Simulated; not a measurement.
Relativistic treatment of PaO

```yaml
crystal:
  lattice:
    - [0.00000, 2.46130, 2.46130]
    - [2.46130, 0.00000, 2.46130]
    - [2.46130, 2.46130, 0.00000]
  atoms:
    - { symbol: Pa, position: [0.50000, 0.50000, 0.50000] }
    - { symbol: O, position: [0.00000, 0.00000, 0.00000] }
```

Atom numbers follow the list: Pa1, O2.

The cell is COD entry 1537781, as deposited and not checked against the literature; nothing was relaxed.

Semilocal functionals without a Hubbard term describe localised f shells poorly; where the shell is localised, the real material differs.

One fixed cell is solved with PBE by all-electron LAPW under different relativistic treatments. Pressure is positive in compression.

Settings: a Γ-centred 11×11×11 k mesh, Fermi–Dirac smearing of 0.01 eV, basis error target 0.25 meV/atom, no spin polarisation.

| setting | P (GPa) |
| --- | --- |
| scalar-relativistic | 1.35 |
| non-relativistic | ? |
| with spin–orbit coupling | 1.33 |
| scalar-relativistic, point nuclei | 1.32 |
| scalar-relativistic, inner shells corrected to Dirac | ? |

Q: Fill in "P (GPa)" for the row "non-relativistic".

A: 19.81.

Q: What belongs in the row "scalar-relativistic, inner shells corrected to Dirac", column "P (GPa)"?

A: 1.49.

Timing: 5 timed runs behind this (inputs of 2 atoms) needed 27 s to 5 min of wall time each (median 38 s), on one thread (processor not recorded). The program was a development build.
